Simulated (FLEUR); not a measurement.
Input of a FLEUR MaX-R8.1 (later development tree) run:

The input inp.xml:

```xml
<?xml version="1.0" encoding="UTF-8" standalone="no"?>
<fleurInput fleurInputVersion="0.39">
   <comment>
      TiAs                                                                                                
   </comment>
   <calculationSetup>
      <cutoffs Kmax="4.34" Gmax="13.4" GmaxXC="13.4" numbands="0"/>
      <scfLoop itmax="100" minDistance="0.0002" maxIterBroyd="50" imix="Anderson" alpha="0.05" precondParam="0.0" spinf="2.0" sdNocoIR="T"/>
      <coreElectrons ctail="T" frcor="F" kcrel="0" coretail_lmax="0"/>
      <xcFunctional name="PBEs" relativisticCorrections="F"/>
      <magnetism jspins="1"/>
      <soc l_soc="F" theta="0.0" phi="0.0" spav="F"/>
      <expertModes spex="0" secvar="F"/>
      <geometryOptimization l_f="F" forcealpha="1.0" forcemix="BFGS" epsdisp="0.00001" epsforce="0.00001"/>
      <ldaU l_linMix="F" mixParam="0.05" spinf="1.0"/>
   </calculationSetup>
   <cell>
      <bzIntegration valenceElectrons="66.0" mode="hist" fermiSmearingEnergy="0.00183747">
         <kPointListSelection listName="default-1"/>
         <!-- k-points included here -->
         <xi:include xmlns:xi="http://www.w3.org/2001/XInclude" href="kpts.xml"> </xi:include>
      </bzIntegration>
      <!-- symmetry operations included here -->
      <xi:include xmlns:xi="http://www.w3.org/2001/XInclude" href="sym.xml"> </xi:include>
      <bulkLattice scale="1.0">
         <bravaisMatrix>
            <row-1>    6.9545464663337597     0.0000000000000000     0.0000000000000000</row-1>
            <row-2>   -3.4772732331668799     6.0228139116534063     0.0000000000000000</row-2>
            <row-3>    0.0000000000000000     0.0000000000000000    11.3830809713799539</row-3>
         </bravaisMatrix>
      </bulkLattice>
   </cell>
   <atomSpecies>
      <species name="Arsenic (As)" element="As" atomicNumber="33">
         <mtSphere radius="2.26" gridPoints="753" logIncrement="0.016"/>
         <atomicCutoffs lmax="9" lnonsphr="9"/>
         <electronConfig flipSpins="F">
            <coreConfig>(1s1/2) (2s1/2) (2p1/2) (2p3/2) (3s1/2)</coreConfig>
            <valenceConfig>(3p1/2) (3p3/2) (4s1/2) (3d3/2) (3d5/2) (4p1/2) (4p3/2)</valenceConfig>
            <stateOccupation state="(4p1/2)" spinUp="0.500000" spinDown="0.500000"/>
            <stateOccupation state="(4p3/2)" spinUp="1.000000" spinDown="1.000000"/>
         </electronConfig>
         <energyParameters s="4" p="4" d="3" f="4"/>
         <lo type="SCLO" l="1" n="3" eDeriv="0"/>
         <lo type="SCLO" l="1" n="3" eDeriv="1"/>
         <lo type="HELO" l="2" n="4" eDeriv="0"/>
         <lo type="HELO" l="2" n="4" eDeriv="1"/>
         <lo type="SCLO" l="0" n="4" eDeriv="2"/>
         <lo type="SCLO" l="3" n="4" eDeriv="2"/>
      </species>
      <species name="Titanium (Ti)" element="Ti" atomicNumber="22">
         <mtSphere radius="2.26" gridPoints="753" logIncrement="0.016"/>
         <atomicCutoffs lmax="9" lnonsphr="9"/>
         <electronConfig flipSpins="F">
            <coreConfig>(1s1/2) (2s1/2) (2p1/2) (2p3/2)</coreConfig>
            <valenceConfig>(3s1/2) (3p1/2) (3p3/2) (4s1/2) (3d3/2) (3d5/2)</valenceConfig>
            <stateOccupation state="(3d3/2)" spinUp="0.400000" spinDown="0.400000"/>
            <stateOccupation state="(3d5/2)" spinUp="0.600000" spinDown="0.600000"/>
         </electronConfig>
         <energyParameters s="4" p="4" d="3" f="4"/>
         <ldaU l="2" U="2" J="0.0" l_amf="F"/>
         <lo type="SCLO" l="0" n="3" eDeriv="0"/>
         <lo type="SCLO" l="1" n="3" eDeriv="0"/>
         <lo type="SCLO" l="1" n="3" eDeriv="1"/>
         <lo type="SCLO" l="3" n="4" eDeriv="2"/>
      </species>
   </atomSpecies>
   <atomGroups>
      <atomGroup species="Arsenic (As)">
         <relPos label="                   1">1.000/3.000 -1.000/3.000 1.000/4.000</relPos>
         <relPos label="                   2">-1.000/3.000 1.000/3.000 -1.000/4.000</relPos>
         <force calculate="T" relaxXYZ="TTT"/>
      </atomGroup>
      <atomGroup species="Titanium (Ti)">
         <relPos label="                   3">.0000000000 .0000000000 .0000000000</relPos>
         <relPos label="                   4">.0000000000 .0000000000 1.000/2.000</relPos>
         <force calculate="T" relaxXYZ="TTT"/>
      </atomGroup>
   </atomGroups>
   <output dos="F" band="F" slice="F">
      <checks vchk="F" cdinf="F"/>
      <bandDOS minEnergy="-.5*Htr" maxEnergy="0.5*Htr" sigma="0.015" storeEVData="T"/>
      <vacuumDOS vacdos="F" integ="F" star="F" nstars="0" locx1="0.0" locy1="0.0" locx2="0.0" locy2="0.0" nstm="0" tworkf="0.0"/>
      <unfoldingBand unfoldBand="F" supercellX="1" supercellY="1" supercellZ="1"/>
      <plotting iplot="0" polar="F">
         <plot TwoD="T" vec1="  1.0  0.0  0.0" vec2="  0.0  1.0  0.0" vec3="  0.0  0.0  1.0" zero="  0.0  0.0  0.0" file="plot"/>
      </plotting>
      <chargeDensitySlicing numkpt="0" minEigenval="0.0" maxEigenval="0.0" nnne="0" pallst="F"/>
      <specialOutput eonly="F"/>
      <moessbauerParams electricFieldGradient="T" isomerShift="T" coreHyperfine="T" valenceHyperfine="T"/>
      <magneticCircularDichroism mcd="F" energyLo="-10.0" energyUp="0.0"/>
   </output>
  <!-- We include the file relax.xml here to enable relaxations (see documentation) -->
  <xi:include xmlns:xi="http://www.w3.org/2001/XInclude" href="relax.xml"> <xi:fallback/> </xi:include>
</fleurInput>
```

The input crystal.txt:

```
TiAs
&input cartesian=F /
3.6801875022  0.0000000000  0.0000000000
-1.8400937511  3.1871358676  0.0000000000
0.0000000000  0.0000000000  6.0236670400
1.8897261246
1.0 1.0 1.0

4
33 0.3333333334  0.6666666668  0.2500000000
33 0.6666666668  0.3333333334  0.7500000000
22 0.0000000001  0.0000000001  0.0000000000
22 0.0000000001  0.0000000001  0.5000000000

&kpt div1=6 div2=6 div3=4 gamma=T /
```

Potentials or basis: all-electron, FLAPW.

Launch:

```bash
$ inpgen -f crystal.txt -profile fastHighL
$ # inp.xml edited to the form shown
$ fleur_MPI
```

**Question.** Predict the band gap on the k mesh.

**Answer.** None (metal or under the smearing width).

Core levels (eV from the Fermi level):
```csv
atom,levels
1 As,"1s1/2 -11701.4, 2s1/2 -1479.8, 2p1/2 -1321.9, 2p3/2 -1285.4, 3s1/2 -184.6"
2 As,"1s1/2 -11701.4, 2s1/2 -1479.8, 2p1/2 -1321.9, 2p3/2 -1285.4, 3s1/2 -184.6"
3 Ti,"1s1/2 -4857.5, 2s1/2 -531.7, 2p1/2 -443.2, 2p3/2 -437.5"
4 Ti,"1s1/2 -4857.5, 2s1/2 -531.7, 2p1/2 -443.2, 2p3/2 -437.5"
```

Caveat: U without spin polarisation on a metal has little footing; the U is typed as a test and isn't derived for this compound.

Timing: the PBEsol+U single point behind this (4 atoms in its input) needed 98 s of wall time on one thread of Intel Xeon Platinum 8259CL (Skylake/Cascade Lake). The command was `inpgen -f crystal.txt -profile fastHighL; fleur_MPI`. The host was shared with other jobs.
